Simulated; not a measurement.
# ReB2 (P6_3/mmc): a series of runs, part 2 of 3

Earlier steps stand in the parts before.

### Step 3. Relaxation of cell and atoms, r2SCAN+U

input.yaml

```yaml
crystal:
  lattice:
    - [2.9, 0.0, 0.0]
    - [-1.45, 2.511473671, 0.0]
    - [0.0, 0.0, 7.478]
  atoms:
    - { symbol: Re, position: [0.6666666667, 0.3333333333, 0.75] }
    - { symbol: Re, position: [0.3333333333, 0.6666666667, 0.25] }
    - { symbol: B, position: [0.6666666667, 0.3333333333, 0.452] }
    - { symbol: B, position: [0.3333333333, 0.6666666667, 0.952] }
    - { symbol: B, position: [0.6666666667, 0.3333333333, 0.048] }
    - { symbol: B, position: [0.3333333333, 0.6666666667, 0.548] }
hamiltonian:
  xc: r2scan
  pseudopotentials: { kind: paw }
  hubbard: { sites: [{ species: Re, l: d, u_eff: 4.0 }] }
kpoints:
  mp_grid: { grid: [11, 11, 4] }
scf:
  occupations: { method: fermi_dirac, width: 0.05 }
output:
  forces: true
  stress: true
  eigenvalues: true
relax:
  f_tol: 0.01
  max_steps: 40
  cell: { stress_tol: 0.05 }
```

Potentials or basis: built-in PAW.

Started as:

```sh
> dft run input.yaml --threads 2 --pin off --max-ram 5632MiB --backend cpu --events-out ev --progress --plain --runs-dir out
```

The log of the run:

```text
Warning: RAYON_NUM_THREADS=2 ignored (pool sized by the plan → 2); use --threads N
Re: projections on atomic orbitals take those of the free atom [Kr 4d10 4f14] 5s2 5p6 5d5 6s2, of charge +0.00 (hamiltonian.pseudopotentials.projection_atoms); the dataset's partial waves leave at most 7.1e-5 of an orbital's norm unspanned inside its sphere
B: projections on atomic orbitals take those of the free atom [He] 2s2 2p1, of charge +0.00 (hamiltonian.pseudopotentials.projection_atoms); the dataset's partial waves leave at most 3.0e-9 of an orbital's norm unspanned inside its sphere
Engine: dft, aarch64-unknown-linux-gnu
Pseudopotentials: kind: paw
Pseudopotential: Re, paw, valence charge 15, recommended cutoff 500 eV (meta_gga), Re.paw
Pseudopotential: B, paw, valence charge 3, recommended cutoff 500 eV (meta_gga), B.paw
Functional definition: r2SCAN
  parameter k0 = 0.174
  parameter k1 = 0.065
  parameter a1 = 4.9479
  exchange = r2scan_x(k0 = k0, k1 = k1, a1 = a1)
  correlation = r2scan_c
Crystal: 6 atoms, lattice volume = 54.464 Å³
Basis set: ecut = 500 eV, 1383 PW (Γ), exchange–correlation on 96×96×240 points (64 copies of the dense FFT grid, shifted against one another)
Bands: 27, of which v1, the nominal top of the filled ones, is band 21 counted from 1 (20 counted from 0)
Symmetry: 24 space group operations
Space group: P63/mmc (ITA 194), of the structure as read, at distance tolerance 3.8e-5 Å
k-points: 48 of 484
Non-local potential: Re, projectors of the file, l = 0: 3, l = 1: 2, l = 2: 2, l = 3: 1
Non-local potential: B, projectors of the file, l = 0: 2, l = 1: 2, l = 2: 1
PAW form: soft (Blöchl's): semilocal exchange-correlation on the pseudo side does not see the compensation charge
PAW frozen core: Re, regenerated for the run's functional (the file was generated under x = pbe(κ = 0.804, μ = 0.2195149727645171), c = pbe(β = 0.06672455060314922))
PAW frozen core: B, regenerated for the run's functional (the file was generated under x = pbe(κ = 0.804, μ = 0.2195149727645171), c = pbe(β = 0.06672455060314922))
PAW one-centre angular grid: Re, 590 points (default); XC on 160 Gauss nodes
PAW one-centre angular grid: B, 302 points (default); XC on 160 Gauss nodes
Initial density: superposition of atomic densities (chi_scale 0.1, normalization cell, long waves of neutral atoms under a Hubbard term (reshape's long-wave potential 0.00 eV rms, cloud 2.35 Å wide))
Initial wavefunctions: pseudopotential atomic-orbital guess
Functional: x = r2scan, c = r2scan; τ floored in thin density (d = 2e-4 eV/Å³)
SCF iter   1: F=—  HF=-22381.865973 eV  |F-HF|=—  |Δ(HF+E_count)|=         —  Δρ=9.33e-2  dr2=7.52e0  dr2_τ=9.51e-1  ethr=3.10e-3  ⟨swp⟩=6.0  Hψ=5692  notcnv=0  defer=2
preconditioner: auto → Kerker (q_TF=auto, 2.613 Å⁻¹)  [metal: Δε(μ)=0.074 eV  Ē_g=9.732 eV  σ=0.050 eV  W_gap=0.35  n_scr=12 (ndim 8)  ℏωp=25.7 eV  f_vac=0.000  D(μ)=1.07/eV (n_scr^D=4)]
SCF iter   2: F=—  HF=-22380.805810 eV  |F-HF|=—  |Δ(HF+E_count)|=    1.06e0  Δρ=3.95e-2  dr2=1.00e0  dr2_τ=1.81e-1  ethr=3.10e-3  ⟨swp⟩=2.6  Hψ=2615  notcnv=0  defer=45
SCF iter   3: F=—  HF=-22380.884148 eV  |F-HF|=—  |Δ(HF+E_count)|=   7.83e-2  Δρ=1.46e-2  dr2=1.36e-1  dr2_τ=3.81e-3  ethr=2.38e-3  ⟨swp⟩=2.0  Hψ=2033  notcnv=0  defer=46
SCF iter   4: F=—  HF=-22380.906668 eV  |F-HF|=—  |Δ(HF+E_count)|=   2.25e-2  Δρ=5.31e-3  dr2=1.71e-2  dr2_τ=2.46e-3  ethr=3.23e-4  ⟨swp⟩=2.4  Hψ=2389  notcnv=0  defer=51
SCF iter   5: F=—  HF=-22380.908905 eV  |F-HF|=—  |Δ(HF+E_count)|=   2.24e-3  Δρ=1.20e-3  dr2=1.34e-3  dr2_τ=1.35e-4  ethr=4.07e-5  ⟨swp⟩=2.1  Hψ=2053  notcnv=0  defer=50
SCF iter   6: F=—  HF=-22380.908961 eV  |F-HF|=—  |Δ(HF+E_count)|=   5.61e-5  Δρ=3.83e-4  dr2=1.65e-4  dr2_τ=8.99e-6  ethr=3.18e-6  ⟨swp⟩=2.4  Hψ=1861  notcnv=0  defer=50
[... 39 lines left out ...]
SCF iter   2: F=—  HF=-22380.911346 eV  |F-HF|=—  |Δ(HF+E_count)|=   1.91e-7  Δρ=3.45e-6  dr2=2.27e-9  dr2_τ=2.90e-10  ethr=1.26e-11  ⟨swp⟩=2.4  Hψ=2264  notcnv=0
SCF iter   3: F=—  HF=-22380.911346 eV  |F-HF|=—  |Δ(HF+E_count)|=   3.11e-9  Δρ=5.77e-7  dr2=1.10e-10  dr2_τ=1.27e-11  ethr=5.41e-12  ⟨swp⟩=2.0  Hψ=2241  notcnv=0
SCF iter   4: F=-22380.911346 eV  HF=-22380.911346 eV  |F-HF|=1.82e-11  |Δ(HF+E_count)|=  8.00e-11  Δρ=1.37e-7  dr2=6.36e-12  dr2_τ=2.78e-12  ethr=1.00e-12  ⟨swp⟩=5.9  Hψ=4998  notcnv=0
SCF 5 converged in 4 iterations: F = -22380.911346 eV  dr2 = 6.36e-12
relax step   5: F+E_penalty+E_count = -22380.91134579 eV  Δ(F+E_penalty+E_count) = +2.375e-5 eV  max|allowed force component| = 8.007e-4 eV/Å  Δτ_max = 0.0000 Å  P = +0.020 GPa  Ω = 54.338 Å³  stress off target by 4.62e-2 GPa  SCF on the basis re-selected at this cell (its energy is not comparable with the rows above)  (4 SCF iters)
basis re-selected at this cell: Δ(F+E_penalty+E_count) = +2.375e-5 eV, ΔP = -0.000 GPa vs the last step (what re-selecting the basis moved, of the pressure what is left beyond the Pulay correction that the steps carried, after the strain that the cell walked since its last selection, with what the two solves' SCF thresholds leave and, on support functions, any second-order correction that the steps lacked; it is no measure of the basis error at this ecutwfc). This SCF's stress stands 4.62e-2 GPa from its target on what of the cell is left free (relax.cell.stress_tol is 5.00e-2 GPa) and its largest allowed force component is 8.01e-4 eV/Å (relax.f_tol is 1.00e-2 eV/Å): within both
SCF converged after 4 iterations
Free energy (F): -22380.911346 eV
Harris-Foulkes:  -22380.911346 eV  (|F-HF|=1.82e-11)
Internal energy: -22380.898806 eV  (E = F + TS)
E sigma→0 (E₀):  -22380.905076 eV
Entropy (-TS):   -0.012540 eV (-2.090 meV/atom)
Fermi energy:    18.112771 eV
--- Per-component energies (eV) ---
  E_band       = -220.970025
  E_kinetic    = 1286.366811
  E_local      = -2113.460876  (includes V_loc(G=0)·N_el)
  E_nonlocal   = 140.999115
  E_hartree    = 785.888814
  E_xc         = -903.124006
  E_vxc        = -851.575772  (∫ρ·V_xc dr)
  E_hubbard    = 9.645411  (on-site DFT+U / exact-exchange correction)
  E_vhub       = -4.176399  (the Hubbard potential's part of the band-sum identity)
  E_paw        = -17698.282421  (= ΣΔE_a)
  E_vpaw       = -294.387417  (= ΣTr[D̂ρ^β])
  E_aug_tail   = -0.000077  (compensation charges beyond the density's cutoff)
  E_vtau       = 43.486934  (kinetic-family band-sum trace: ∫τ·v_τ [+ j·A + Jᵃ·Aᵃ] dr)
  E_ewald      = -3887.916066
  E_core_change = -1.015509  (= ΣΔE_core)
  E_smearing   = -0.012540  (= −TS)
  E_closure    = 0.000000  (closes the sum)
  Σ components = -22380.911346   (vs F -22380.911346, Δ=0.00e0)
--- Forces (eV/Å), atoms counted from 1 ---
  atom   1  Re     0.00000000    -0.00000000     0.00000000
  atom   2  Re    -0.00000000     0.00000000     0.00000000
  atom   3  B      0.00000000     0.00000000     0.00080066
  atom   4  B     -0.00000000    -0.00000000     0.00080066
  atom   5  B     -0.00000000     0.00000000    -0.00080066
  atom   6  B      0.00000000    -0.00000000    -0.00080066
  max |Σ_I F_I| component: 1.62e-17 eV/Å
--- Stress (GPa, compression-positive) ---
        0.046249       0.000000       0.000000
        0.000000       0.046249       0.000000
        0.000000       0.000000      -0.032814
  P = ⅓ Tr σ = 0.0199 GPa (0.199 kbar)
--- Band table (eV; the first three rows and the last of 48) ---
  k-point 0: bands = ["-63.4415", "-63.4414", "-24.9592", "-24.9276", "-24.4448", "-24.4448", "-24.4428", "-24.4428", "3.2969", "5.6197", "7.9113", "11.1243", "14.6960", "14.7184", "15.4232", "15.4232", "15.7509", "15.7509", "15.8876", "15.8876", "18.2086", "18.2086", "20.8902", "20.8902", "22.4124", "23.6218", "23.6218"]
  k-point 1: bands = ["-63.4415", "-63.4414", "-24.9546", "-24.9323", "-24.4445", "-24.4445", "-24.4431", "-24.4431", "3.5122", "5.0153", "8.6489", "10.7870", "14.6747", "14.6969", "15.4058", "15.4058", "15.5118", "15.5118", "16.3456", "16.3456", "17.8097", "17.8097", "21.3371", "21.3371", "22.6024", "23.1988", "23.1988"]
  k-point 2: bands = ["-63.4415", "-63.4415", "-24.9435", "-24.9435", "-24.4438", "-24.4438", "-24.4438", "-24.4438", "4.1279", "4.1279", "9.8586", "9.8586", "14.6654", "14.6654", "15.4030", "15.4030", "15.4030", "15.4030", "17.0516", "17.0516", "17.0516", "17.0516", "22.2681", "22.2681", "22.2681", "22.2681", "23.1531"]
  k-point 47: bands = ["-63.3910", "-63.3910", "-24.9484", "-24.9484", "-24.8279", "-24.8279", "-24.8220", "-24.8220", "8.4916", "8.4916", "10.1121", "10.1121", "11.1115", "11.1115", "13.1925", "13.1925", "13.9041", "13.9041", "15.4933", "15.4933", "19.0558", "19.0558", "21.1652", "21.1652", "23.4425", "23.4425", "26.0281"]
Occupation matrices written to <dir>
--- Relaxed structure (4 steps of the walk, 4 accepted, 1 SCFs on fresh bases) ---
  F+E_penalty+E_count = -22380.91134579 eV   max|allowed force component| = 8.007e-4 eV/Å   (the final SCF, on the basis selected at the relaxed cell)
  cell:  # Å, volume = 54.3376 Å³
    - [2.899448104743426, 0.0, 0.0]
    - [-1.449724052371713, 2.5109957156624505, 0.0]
    - [0.0, 0.0, 7.463436161878881]
  atoms:
    - { symbol: Re, position: [0.6666666666666666, 0.33333333333333326, 0.75] }
    - { symbol: Re, position: [0.33333333333333326, 0.6666666666666665, 0.25] }
    - { symbol: B, position: [0.6666666666666666, 0.33333333333333326, 0.45117261722852675] }
    - { symbol: B, position: [0.33333333333333326, 0.6666666666666665, 0.9511726172285266] }
    - { symbol: B, position: [0.6666666666666666, 0.33333333333333326, 0.04882738277147334] }
    - { symbol: B, position: [0.33333333333333326, 0.6666666666666665, 0.5488273827714734] }
```

It took 22 s on 2 threads of Arm Neoverse V2, shared host; peak memory 0.61 GiB.

Results:

| Quantity | Value |
| --- | --- |
| Free energy | -22380.9113 eV |
| Relaxed volume | 9.06 Å³/atom |
| Relaxed cell | a = 2.899 Å, b = 2.899 Å, c = 7.463 Å, α = 90.00°, β = 90.00°, γ = 120.00° |
| Space group after relaxing (to 0.05 Å) | P6_3/mmc (No. 194) |
| Energy gained by relaxing | 0.4 meV/atom |
| Ionic steps | 5 |
| Pressure after relaxing | 0.0 GPa |
| Band gap on the k mesh | none (metal or under the smearing width) |

Step by step:
| step | energy change (eV) | largest force (eV/Å) | volume (Å³) |
| --- | --- | --- | --- |
| 1 | 0.0000 | 0.1425 | 54.46 |
| 2 | -0.0021 | 0.0528 | 54.27 |
| 3 | -0.0024 | 0.0109 | 54.33 |
| 4 | -0.0024 | 0.0008 | 54.34 |
| 5 | -0.0024 | 0.0008 | 54.34 |

Final structure:
```
CELL_PARAMETERS angstrom
2.89945 0.00000 0.00000
-1.44972 2.51100 0.00000
0.00000 0.00000 7.46344
ATOMIC_POSITIONS crystal
Re 0.66667 0.33333 0.75000
Re 0.33333 0.66667 0.25000
B 0.66667 0.33333 0.45117
B 0.33333 0.66667 0.95117
B 0.66667 0.33333 0.04883
B 0.33333 0.66667 0.54883
```

Levels at points of the mesh, in eV from the Fermi level:
| k point | band 17 | band 18 | band 19 | band 20 | band 21 | band 22 | band 23 | band 24 | band 25 | band 26 |
| --- | --- | --- | --- | --- | --- | --- | --- | --- | --- | --- |
| (0.00, 0.00, 0.00) | -2.36 | -2.36 | -2.23 | -2.23 | 0.10 | 0.10 | 2.78 | 2.78 | 4.30 | 5.51 |
| (0.00, 0.00, -0.50) | -2.71 | -2.71 | -1.06 | -1.06 | -1.06 | -1.06 | 4.16 | 4.16 | 4.16 | 4.16 |

Eigenvalues of the final occupation matrices:
```csv
site,spin,trace,eigenvalues
site 1,1,2.93,0.52 0.59 0.59 0.62 0.62
site 2,1,2.93,0.52 0.59 0.59 0.62 0.62
```

Caveat: the plane-wave basis is chosen anew once the cell has moved, so the energies of steps on either side of that aren't comparable; U without spin polarisation on a metal has little footing; the PAW data sets come from PBE, with cores solved anew for the run's functional, which leaves a small shift of forces and pressure; the U is typed as a test and isn't derived for this compound. The run has no spin-orbit coupling, so splittings on Re are missing.

### Step 4. Relaxation of cell and atoms, r2SCAN+U

input.yaml, as its differences from that of step 3:

```diff
@@ -15,3 +15,3 @@
   pseudopotentials: { kind: paw }
-  hubbard: { sites: [{ species: Re, l: d, u_eff: 4.0 }] }
+  hubbard: { sites: [{ species: Re, l: d, u_eff: 5.0 }] }
 kpoints:
```

Potentials or basis: built-in PAW.

Started as:

```sh
> dft run input.yaml --threads 2 --pin off --max-ram 5632MiB --backend cpu --events-out ev --progress --plain --runs-dir out
```

The log of the run:

```text
Warning: RAYON_NUM_THREADS=2 ignored (pool sized by the plan → 2); use --threads N
Re: projections on atomic orbitals take those of the free atom [Kr 4d10 4f14] 5s2 5p6 5d5 6s2, of charge +0.00 (hamiltonian.pseudopotentials.projection_atoms); the dataset's partial waves leave at most 7.1e-5 of an orbital's norm unspanned inside its sphere
B: projections on atomic orbitals take those of the free atom [He] 2s2 2p1, of charge +0.00 (hamiltonian.pseudopotentials.projection_atoms); the dataset's partial waves leave at most 3.0e-9 of an orbital's norm unspanned inside its sphere
Engine: dft, aarch64-unknown-linux-gnu
Pseudopotentials: kind: paw
Pseudopotential: Re, paw, valence charge 15, recommended cutoff 500 eV (meta_gga), Re.paw
Pseudopotential: B, paw, valence charge 3, recommended cutoff 500 eV (meta_gga), B.paw
Functional definition: r2SCAN
  parameter k0 = 0.174
  parameter k1 = 0.065
  parameter a1 = 4.9479
  exchange = r2scan_x(k0 = k0, k1 = k1, a1 = a1)
  correlation = r2scan_c
Crystal: 6 atoms, lattice volume = 54.464 Å³
Basis set: ecut = 500 eV, 1383 PW (Γ), exchange–correlation on 96×96×240 points (64 copies of the dense FFT grid, shifted against one another)
Bands: 27, of which v1, the nominal top of the filled ones, is band 21 counted from 1 (20 counted from 0)
[... 108 lines left out ...]
  atom   6  B      0.00000000    -0.00000000     0.00030405
  max |Σ_I F_I| component: 6.94e-18 eV/Å
--- Stress (GPa, compression-positive) ---
        0.002776      -0.000000       0.000000
        0.000000       0.002776       0.000000
        0.000000       0.000000      -0.002848
  P = ⅓ Tr σ = 0.0009 GPa (0.009 kbar)
--- Band table (eV; the first three rows and the last of 48) ---
  k-point 0: bands = ["-63.3704", "-63.3703", "-24.8966", "-24.8647", "-24.3793", "-24.3793", "-24.3773", "-24.3773", "3.2894", "5.6069", "7.9156", "11.1428", "14.6968", "14.7654", "15.3785", "15.3785", "15.7016", "15.7016", "15.8173", "15.8173", "18.0999", "18.0999", "20.8822", "20.8822", "22.3858", "23.5788", "23.5788"]
  k-point 1: bands = ["-63.3704", "-63.3703", "-24.8919", "-24.8694", "-24.3790", "-24.3790", "-24.3776", "-24.3776", "3.5046", "5.0054", "8.6516", "10.8004", "14.6852", "14.7391", "15.3598", "15.3598", "15.4588", "15.4588", "16.2775", "16.2775", "17.7156", "17.7156", "21.3156", "21.3156", "22.5792", "23.1579", "23.1579"]
  k-point 2: bands = ["-63.3704", "-63.3704", "-24.8807", "-24.8807", "-24.3783", "-24.3783", "-24.3783", "-24.3783", "4.1197", "4.1197", "9.8641", "9.8641", "14.6942", "14.6942", "15.3538", "15.3538", "15.3538", "15.3538", "16.9740", "16.9740", "16.9740", "16.9740", "22.2333", "22.2333", "22.2333", "22.2333", "23.1387"]
  k-point 47: bands = ["-63.3197", "-63.3197", "-24.8856", "-24.8856", "-24.7644", "-24.7644", "-24.7585", "-24.7585", "8.4633", "8.4633", "10.0885", "10.0885", "11.0668", "11.0668", "13.1432", "13.1432", "13.8714", "13.8714", "15.4414", "15.4414", "19.0018", "19.0018", "21.2022", "21.2022", "23.4361", "23.4361", "26.0132"]
Occupation matrices written to <dir>
--- Relaxed structure (5 steps of the walk, 5 accepted, 1 SCFs on fresh bases) ---
  F+E_penalty+E_count = -22378.50266674 eV   max|allowed force component| = 3.040e-4 eV/Å   (the final SCF, on the basis selected at the relaxed cell)
  cell:  # Å, volume = 54.3251 Å³
    - [2.8989997415863904, -7.674201980568457e-37, 0.0]
    - [-1.4494998707931952, 2.5106074217783365, 0.0]
    - [0.0, 0.0, 7.4640281285527275]
  atoms:
    - { symbol: Re, position: [0.6666666666666667, 0.33333333333333337, 0.75] }
    - { symbol: Re, position: [0.33333333333333337, 0.6666666666666667, 0.25] }
    - { symbol: B, position: [0.6666666666666667, 0.33333333333333337, 0.4509163613681431] }
    - { symbol: B, position: [0.33333333333333337, 0.6666666666666667, 0.950916361368143] }
    - { symbol: B, position: [0.6666666666666667, 0.33333333333333337, 0.04908363863185696] }
    - { symbol: B, position: [0.33333333333333337, 0.6666666666666667, 0.549083638631857] }
```

occupation_matrices:

```text
# The occupation matrices of the corrected shells as a run of the program 0.0.0 ended. An entry of
# hamiltonian.hubbard.sites starts from them by `starting_ns: <path of this file>`, where that key's refused
# combinations let it.
# Free energy -22378.502667 eV.
# projection_atom_Re: [Kr 4d10 4f14] 5s2 5p6 5d5 6s2
[... 28 lines left out ...]
  site1_d:
    matrix:
      - [0.513820286706704, 0.0, -4.9737774662772516e-18, 2.5153490401663703e-17, -8.673617379884035e-19]
      - [0.0, 0.6245168009434616, 0.0, 0.0, -8.009543549236664e-18]
      - [-4.858580985450667e-18, -1.0842021724855044e-19, 0.6245168009434614, -5.9631119486702744e-18, 2.710505431213761e-20]
      - [2.6020852139652106e-17, 0.0, -5.312590645178972e-18, 0.589080050969204, 0.0]
      - [8.673617379884035e-19, -8.117963766485214e-18, 0.0, -1.734723475976807e-18, 0.5890800509692039]
```

Wall time 26 s (2 threads of Arm Neoverse V2, shared host); peak memory 0.61 GiB.

Results:

```
Free energy                            : -22378.5027 eV
Relaxed volume                         : 9.05 Å³/atom
Relaxed cell                           : a = 2.899 Å, b = 2.899 Å, c = 7.464 Å, α = 90.00°, β = 90.00°, γ = 120.00°
Space group after relaxing (to 0.05 Å) : P6_3/mmc (No. 194)
Energy gained by relaxing              : 0.6 meV/atom
Ionic steps                            : 6
Pressure after relaxing                : 0.0 GPa
Band gap on the k mesh                 : none (metal or under the smearing width)
```

Step by step:
| step | energy change (eV) | largest force (eV/Å) | volume (Å³) |
| --- | --- | --- | --- |
| 1 | 0.0000 | 0.1917 | 54.46 |
| 2 | -0.0032 | 0.0679 | 54.23 |
| 3 | -0.0037 | 0.0003 | 54.36 |
| 4 | -0.0037 | 0.0077 | 54.32 |
| 5 | -0.0038 | 0.0003 | 54.33 |
| 6 | -0.0037 | 0.0003 | 54.33 |

Final structure:
```xyz
6
Lattice="2.8990 0.0000 0.0000 -1.4495 2.5106 0.0000 0.0000 0.0000 7.4640" Properties=species:S:1:pos:R:3 pbc="T T T"
Re    1.4495    0.8369    5.5980
Re    0.0000    1.6737    1.8660
B     1.4495    0.8369    3.3657
B     0.0000    1.6737    7.0977
B     1.4495    0.8369    0.3664
B     0.0000    1.6737    4.0984
```

Levels at points of the mesh, in eV from the Fermi level:
```tsv
k point	band 18	band 19	band 20	band 21	band 22	band 23	band 24	band 25
(0.00, 0.00, 0.00)	-2.35	-2.24	-2.24	0.05	0.05	2.83	2.83	4.33
(0.00, 0.00, -0.50)	-2.70	-1.08	-1.08	-1.08	-1.08	4.18	4.18	4.18
```

Eigenvalues of the final occupation matrices:
| site | spin | trace | eigenvalues |
| --- | --- | --- | --- |
| site 1 | 1 | 2.94 | 0.51 0.59 0.59 0.62 0.62 |
| site 2 | 1 | 2.94 | 0.51 0.59 0.59 0.62 0.62 |

Caveat: the plane-wave basis is chosen anew once the cell has moved, so the energies of steps on either side of that aren't comparable; U without spin polarisation on a metal has little footing; the PAW data sets come from PBE, with cores solved anew for the run's functional, which leaves a small shift of forces and pressure; the U is typed as a test and isn't derived for this compound.

[end of part 2 of 3]
